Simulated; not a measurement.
# TlBr (Pm-3m): a series of runs

Runs on TlBr. Level: HF. Tasks: band structure, single point, equation of state.

All numbers are computed with an electronic-structure code; they aren't measurements. Logs are shortened: lines on timing, memory, paths and dates and some standing lists are left out, and cuts for length are marked.

### 1 The crystal as given

Symmetry: Pm-3m, No. 221, cubic system. The conventional cell has a = 3.980 Å, b = 3.980 Å, c = 3.980 Å, α = 90.00°, β = 90.00°, γ = 90.00°. Around Tl (site symmetry m-3m) lie 8 Br at 3.45 Å. Around Br (site symmetry m-3m) lie 8 Tl at 3.45 Å.

### 2 Band structure, HF

File input.yaml:

```yaml
crystal:
  lattice:
    - [3.98, 0.0, 0.0]
    - [0.0, 3.98, 0.0]
    - [0.0, 0.0, 3.98]
  atoms:
    - { symbol: Tl, position: [0.0, 0.0, 0.0] }
    - { symbol: Br, position: [0.5, 0.5, 0.5] }
hamiltonian:
  xc: hf
  pseudopotentials: { kind: paw }
kpoints:
  mp_grid: { grid: [4, 4, 4] }
  band_path:
    path:
      - [[0.0, 0.0, 0.0], [0.0, 0.5, 0.0], [0.5, 0.5, 0.0], [0.0, 0.0, 0.0], [0.5, 0.5, 0.5], [0.0, 0.5, 0.0]]
      - [[0.5, 0.5, 0.0], [0.5, 0.5, 0.5]]
    npoints: 4
scf:
  occupations: { method: fermi_dirac, width: 0.05 }
  n_extra_bands: 6
output:
  forces: true
  stress: true
  eigenvalues: true
  fatbands: false
```

Potentials or basis: built-in PAW.

The run is started by

```bash
> dft run input.yaml --threads 2 --pin off --max-ram 5632MiB --backend cpu --events-out ev --progress --plain --runs-dir out
```

The log of the run:

```text
Warning: output.stress: scf.convergence.dr2_threshold = 1e-7 eV (the SCF's general default) is looser than the 2e-10 eV advised for a printed stress (1e-10 eV for each atom of the cell: 2). What an SCF threshold leaves in a stress goes as its square root, and in the free energy as the threshold itself, and one threshold admits the most on a small cell: of the crystals measured, under no hybrid functional and no lock of the moments, on runs that ended without the residual-converged pass, on stresses that held no estimate of that error, the worst erred by over 100 MPa in a component at 1e-7 eV an atom and by under 5 at 1e-10. Set scf.convergence.dr2_threshold to 2e-10 eV or tighter. The threshold is an SCF's pass mark: one that does not reach it within its budget of iterations ends unconverged, or closes short of it on a stop that the run arms, and scf.convergence.dr2_threshold's page says what that costs each kind of run
Warning: output.stress: scf.exx.energy_threshold = 1e-6 eV is looser than the 2e-8 eV advised for a stress under a hybrid functional (1e-8 eV for each atom of the cell: 2). Every SCF of the exchange loop can meet its threshold on dr2 while the loop round them stops early: no threshold on dr2 bounds what that leaves in the stress. Set scf.exx.energy_threshold to 2e-8 eV or tighter. The threshold is the loop's pass mark: a loop that does not reach it within its budget of cycles ends unconverged, and scf.exx.energy_threshold's page has the law
Warning: RAYON_NUM_THREADS=2 ignored (pool sized by the plan → 2); use --threads N
scf.n_extra_bands = 6 over 10 filled bands (N_el = 20.0): the run solves 16 bands
Engine: dft, x86_64-unknown-linux-gnu
Pseudopotentials: kind: paw
Pseudopotential: Tl, paw, valence charge 13, recommended cutoff 420 eV (normal), Tl.paw
Pseudopotential: Br, paw, valence charge 7, recommended cutoff 420 eV (normal), Br.paw
Functional definition: HF
  exchange = exact_x
  correlation = 0
Crystal: 2 atoms, lattice volume = 63.045 Å³
Basis set: ecut = 420 eV, 1237 PW (Γ)
Bands: 16, of which v1, the nominal top of the filled ones, is band 10 counted from 1 (9 counted from 0)
Symmetry: 48 space group operations
Space group: Pm-3m (ITA 221), of the structure as read, at distance tolerance 4.0e-5 Å
k-points: 10 of 64
Non-local potential: Tl, projectors of the file, l = 0: 2, l = 1: 2, l = 2: 2, l = 3: 1
Non-local potential: Br, projectors of the file, l = 0: 2, l = 1: 2, l = 2: 2
PAW form: soft (Blöchl's): semilocal exchange-correlation on the pseudo side does not see the compensation charge
PAW frozen core: Tl, regenerated for the run's functional, and the local potential with it (the file was generated under x = pbe(κ = 0.804, μ = 0.2195149727645171), c = pbe(β = 0.06672455060314922))
PAW frozen core: Br, regenerated for the run's functional, and the local potential with it (the file was generated under x = pbe(κ = 0.804, μ = 0.2195149727645171), c = pbe(β = 0.06672455060314922))
PAW one-centre angular grid: Tl, 590 points (default); XC on 64 Gauss nodes
PAW one-centre angular grid: Br, 110 points (default); XC on 64 Gauss nodes
Initial density: superposition of atomic densities (neutral atoms: chi_scale 0, normalization atom), corrected by the library's trained network
Initial wavefunctions: pseudopotential atomic-orbital guess
Functional: x = pbe(κ = 0.804, μ = 0.2195149727645171), c = none, warm-up for x = 0 pbe(κ = 0.804, μ = 0.2195149727645171) + 1 exact, c = none
SCF iter   1: F=—  HF=-14046.952267 eV  |F-HF|=—  |Δ(HF+E_count)|=         —  Δρ=5.50e-3  dr2=1.75e-2  ethr=1.77e-3  ⟨swp⟩=10.6  Hψ=752  notcnv=0
preconditioner: auto → none  [insulator: Δε(μ)=1.907 eV  Ē_g=14.780 eV  σ=0.050 eV  W_gap=1.00  n_scr=18 (ndim 8)  ℏωp=20.9 eV  f_vac=0.000  D(μ)=0.00/eV (n_scr^D=0)]
iter 2 solved again at ethr=3.36e-6 eV; its pass at ethr=8.75e-5 eV (dr2=6.73e-4 eV) is discarded
SCF iter   2: F=—  HF=-14046.946273 eV  |F-HF|=—  |Δ(HF+E_count)|=   5.99e-3  Δρ=1.09e-3  dr2=6.65e-4  ethr=3.36e-6  ⟨swp⟩=2.8  Hψ=712  notcnv=0
SCF iter   3: F=-14046.946635 eV  HF=-14046.946525 eV  |F-HF|=1.10e-4  |Δ(HF+E_count)|=   2.52e-4  Δρ=4.58e-4  dr2=9.43e-5  ethr=3.33e-6  ⟨swp⟩=2.5  Hψ=271  notcnv=0
SCF 1 stopped early in 3 iterations: F = -14046.946635 eV  dr2 = 9.43e-5
[... 27 lines left out ...]
SCF iter   3: F=—  HF=-14056.959228 eV  |F-HF|=—  |Δ(HF+E_count)|=   4.26e-8  Δρ=1.34e-5  dr2=1.34e-7  ethr=1.13e-9  ⟨swp⟩=3.8  Hψ=344  notcnv=0
SCF iter   4: F=—  HF=-14056.959228 eV  |F-HF|=—  |Δ(HF+E_count)|=   7.18e-8  Δρ=4.43e-6  dr2=1.45e-8  ethr=5.41e-10  ⟨swp⟩=2.2  Hψ=266  notcnv=0  defer=2
SCF iter   5: F=-14056.959228 eV  HF=-14056.959228 eV  |F-HF|=5.82e-11  |Δ(HF+E_count)|=   1.00e-8  Δρ=3.04e-7  dr2=1.20e-10  ethr=6.44e-11  ⟨swp⟩=3.6  Hψ=359  notcnv=0  defer=1
SCF 4 converged in 5 iterations: F = -14056.959228 eV  dr2 = 1.20e-10
  Residual-converged pass: ⟨swp⟩=3.0  Hψ=268  notcnv=0  max |occ|·‖R‖ = 2.3e-6 eV (tolerance 2.4e-6 eV)  dr2=1.17e-10  dr2_onsite=3.77e-12  max |Δocc| = 0.0e0
hybrid outer 3: dexx = +1.043e-6 eV, tail = 7.90e-8 eV, Δε = 1.58e-3 eV (about 1.26e-4 eV left of the loop's levels)
NSCF: frozen V_eff on 26 k-points
hybrid SCF converged: 3 outer / 15 inner (+3 warm-up), last move |dexx| = 1.04e-6 eV, tail = 7.90e-8 eV
Stability not checked: this state was not tested for a lower state beside it, because the functional holds exact exchange (a hybrid, or Hartree-Fock), whose exchange loop this test does not read (fock_operator; see scf.lower_state_search)
Free energy (F): -14056.959228 eV
Frozen-core exchange: fock
Harris-Foulkes:  -14056.959228 eV  (|F-HF|=5.82e-11)
Internal energy: -14056.959228 eV  (E = F + TS)
E sigma→0 (E₀):  -14056.959228 eV
Fermi energy:    6.855791 eV
--- Per-component energies (eV) ---
  E_band       = -160.757151
  E_kinetic    = 468.582426
  E_local      = -1219.768174  (includes V_loc(G=0)·N_el)
  E_nonlocal   = 379.463466
  E_hartree    = 431.522076
  E_xc         = 0.000000
  E_vxc        = 0.000000  (∫ρ·V_xc dr)
  E_exx        = -198.574174  (= α·E_x^exact, valence–valence)
  E_paw        = -12536.235255  (= ΣΔE_a)
  E_vpaw       = -254.930524  (= ΣTr[D̂ρ^β])
  E_aug_tail   = 0.000031  (compensation charges beyond the density's cutoff)
  E_ewald      = -1382.950630
  E_core_change = 1.001005  (= ΣΔE_core)
  E_smearing   = -0.000000  (= −TS)
  E_closure    = -0.000000  (closes the sum)
  Σ components = -14056.959228   (vs F -14056.959228, Δ=-1.82e-12)
--- Forces (eV/Å), atoms counted from 1 ---
  atom   1  Tl    -0.00000000     0.00000000    -0.00000000
  atom   2  Br     0.00000000     0.00000000     0.00000000
  max |Σ_I F_I| component: 9.53e-31 eV/Å
--- Stress (GPa, compression-positive) ---
        5.987327       0.000000       0.000000
        0.000000       5.987327       0.000000
        0.000000       0.000000       5.987327
  P = ⅓ Tr σ = 5.9873 GPa (59.873 kbar)
--- Band table (eV; the first three rows and the last of 10) ---
  k-point 0: bands = ["-16.3790", "-12.6001", "-12.6001", "-12.4557", "-12.4557", "-12.4557", "-2.4053", "0.2595", "0.2595", "0.2595", "16.4197", "16.4197", "17.4829", "17.4829", "17.4829", "22.0919"]
  k-point 1: bands = ["-16.2095", "-12.5957", "-12.5336", "-12.4875", "-12.4875", "-12.4530", "-3.6741", "0.5489", "0.5489", "1.5499", "13.3730", "16.3971", "16.3971", "16.8758", "19.6155", "22.2049"]
  k-point 2: bands = ["-16.0251", "-12.5912", "-12.5189", "-12.5189", "-12.4702", "-12.4502", "-4.6194", "0.8636", "0.8636", "2.9923", "10.7208", "15.4070", "15.4070", "17.6206", "20.3356", "24.0518"]
  k-point 9: bands = ["-15.5571", "-12.5942", "-12.5942", "-12.5942", "-12.3697", "-12.3697", "-0.6692", "-0.6692", "-0.6692", "0.3405", "10.8914", "10.8914", "10.8914", "23.6732", "23.6732", "23.6732"]
```

bands.tsv:

```text
[... 39 lines left out ...]
5.375816	-22.684999	-19.366699	-19.366699	-19.358369	-19.275385	-19.228829	-8.482031	-8.482031	-7.878407	-6.145649	6.854392	6.854392	9.003294	11.254488	14.386028	14.386028
5.573152	-22.578047	-19.401535	-19.401535	-19.342477	-19.302872	-19.227406	-8.116251	-8.116251	-7.394220	-6.762836	5.564700	5.564700	6.584918	13.042015	15.563608	15.563608
5.770488	-22.463405	-19.435911	-19.435911	-19.416723	-19.247966	-19.226009	-7.708796	-7.708796	-7.313641	-6.803498	4.464965	4.464965	4.749487	15.343043	16.470174	16.470174
5.967825	-22.412908	-19.449964	-19.449964	-19.449964	-19.225437	-19.225437	-7.524995	-7.524995	-7.524995	-6.515234	4.035602	4.035602	4.035602	16.817457	16.817457	16.817457
```

Wall time 57 s (2 threads of Intel Xeon at 2.60GHz (Ice Lake), shared host); peak memory 0.94 GiB.

Results:

- Free energy: -14056.9592 eV
- Pressure: 6.0 GPa
- Band gap on the k mesh: 7.73 eV, direct
- Band gap along the path: 7.73 eV, direct

Levels at the corners of the path, in eV from the valence-band top:
| point | band 8 | band 9 | band 10 | band 11 | band 12 | band 13 |
| --- | --- | --- | --- | --- | --- | --- |
| Γ | -2.73 | -2.73 | -2.73 | 13.43 | 13.43 | 14.49 |
| X | -2.13 | -2.13 | 0.00 | 7.73 | 12.41 | 12.41 |
| M | -4.76 | -4.19 | -2.00 | 11.37 | 11.37 | 14.44 |
| Γ | -2.73 | -2.73 | -2.73 | 13.43 | 13.43 | 14.49 |
| R | -3.66 | -3.66 | -2.65 | 7.90 | 7.90 | 7.90 |
| X | -2.13 | -2.13 | 0.00 | 7.73 | 12.41 | 12.41 |
| M | -4.76 | -4.19 | -2.00 | 11.37 | 11.37 | 14.44 |
| R | -3.66 | -3.66 | -2.65 | 7.90 | 7.90 | 7.90 |

Caveat: spin-orbit coupling is left out, which as a rule narrows the gap of such compounds by several tenths of an eV; the PAW data sets come from PBE, with cores solved anew for the run's functional, which leaves a small shift of forces and pressure; the thresholds are loose for stress.

(Part 1 of 2 ends here.)
